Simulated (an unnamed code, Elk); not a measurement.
## Density of states of Sr

```cif
data_structure
_symmetry_space_group_name_H-M 'P6_3/mmc'
_symmetry_Int_Tables_number 194
_cell_length_a 4.3100
_cell_length_b 4.3100
_cell_length_c 7.0500
_cell_angle_alpha 90.000
_cell_angle_beta 90.000
_cell_angle_gamma 120.000
_cell_volume 113.42
loop_
_atom_site_label
_atom_site_type_symbol
_atom_site_symmetry_multiplicity
_atom_site_Wyckoff_symbol
_atom_site_fract_x
_atom_site_fract_y
_atom_site_fract_z
_atom_site_occupancy
Sr1 Sr 2 c 0.33333 0.66667 0.25000 1
```

The runs use the primitive cell with vectors (4.310, 0.000, 0.000), (-2.155, 3.733, 0.000), (0.000, 0.000, 7.050) Å, to which the k mesh refers.

The cell is COD entry 1540836, as deposited and not checked against the literature; nothing was relaxed.

All numbers below come from Elk 11.2.3 with local patches, DFT, PBE, all-electron APW+lo, Dirac cores, scalar-relativistic bands.

Sampling and basis: a Γ-centred 9×9×5 k mesh, Fermi–Dirac smearing of 0.0816 eV, R·Kmax = 8 on the mean sphere radius, lmax = 10, no spin polarisation; local orbitals for empty d or f shells were added to the species files; the unnamed code's LAPW agrees with Elk's plain run of this crystal in finding no gap (where the two part, Elk's levels and gaps are left out).

States per eV and cell, averaged over 0.6 eV, from -3.8 to 5.9 eV, with energies (bin centres) from the Fermi level; empty bins are left out. The partial columns, the largest 4 alone, are parts inside the muffin-tin spheres by angular momentum, or the part between the spheres (interstitial), summed over atoms of an element.

```json
{"E (eV)": "-3.6", "total": "0.08", "interstitial": "0.07", "Sr d": "0.00", "Sr s": "0.01", "Sr p": "0.00"}
{"E (eV)": "-3.0", "total": "0.42", "interstitial": "0.38", "Sr d": "0.00", "Sr s": "0.04", "Sr p": "0.01"}
{"E (eV)": "-2.4", "total": "0.67", "interstitial": "0.59", "Sr d": "0.01", "Sr s": "0.06", "Sr p": "0.01"}
{"E (eV)": "-1.9", "total": "0.99", "interstitial": "0.86", "Sr d": "0.02", "Sr s": "0.07", "Sr p": "0.03"}
{"E (eV)": "-1.3", "total": "1.56", "interstitial": "1.34", "Sr d": "0.08", "Sr s": "0.10", "Sr p": "0.04"}
{"E (eV)": "-0.7", "total": "1.86", "interstitial": "1.55", "Sr d": "0.17", "Sr s": "0.09", "Sr p": "0.05"}
{"E (eV)": "-0.1", "total": "2.47", "interstitial": "1.99", "Sr d": "0.35", "Sr s": "0.04", "Sr p": "0.09"}
{"E (eV)": "0.5", "total": "4.17", "interstitial": "3.23", "Sr d": "0.78", "Sr s": "0.01", "Sr p": "0.15"}
{"E (eV)": "1.0", "total": "2.88", "interstitial": "2.06", "Sr d": "0.74", "Sr s": "0.01", "Sr p": "0.06"}
{"E (eV)": "1.6", "total": "4.53", "interstitial": "3.05", "Sr d": "1.37", "Sr s": "0.02", "Sr p": "0.08"}
{"E (eV)": "2.2", "total": "3.44", "interstitial": "2.08", "Sr d": "1.31", "Sr s": "0.02", "Sr p": "0.03"}
{"E (eV)": "2.8", "total": "2.68", "interstitial": "1.48", "Sr d": "1.16", "Sr s": "0.01", "Sr p": "0.02"}
{"E (eV)": "3.3", "total": "3.18", "interstitial": "1.68", "Sr d": "1.43", "Sr s": "0.04", "Sr p": "0.03"}
{"E (eV)": "3.9", "total": "4.42", "interstitial": "2.21", "Sr d": "2.08", "Sr s": "0.07", "Sr p": "0.05"}
{"E (eV)": "4.5", "total": "5.59", "interstitial": "2.29", "Sr d": "3.15", "Sr s": "0.10", "Sr p": "0.03"}
{"E (eV)": "5.1", "total": "4.23", "interstitial": "1.81", "Sr d": "2.19", "Sr s": "0.18", "Sr p": "0.04"}
{"E (eV)": "5.7", "total": "3.04", "interstitial": "1.56", "Sr d": "1.20", "Sr s": "0.19", "Sr p": "0.08"}
```

(1) Which of the resolved shells contributes most within 0.3 eV of the Fermi level?

Results:

(1) Sr d, with 16 % of all states there; Sr p follows with 4 %.

Wall times with 2 atoms in the input: unnamed code, 9.5 s on one thread (processor not recorded). Time covers all that its run computed. The unnamed code was a development build.
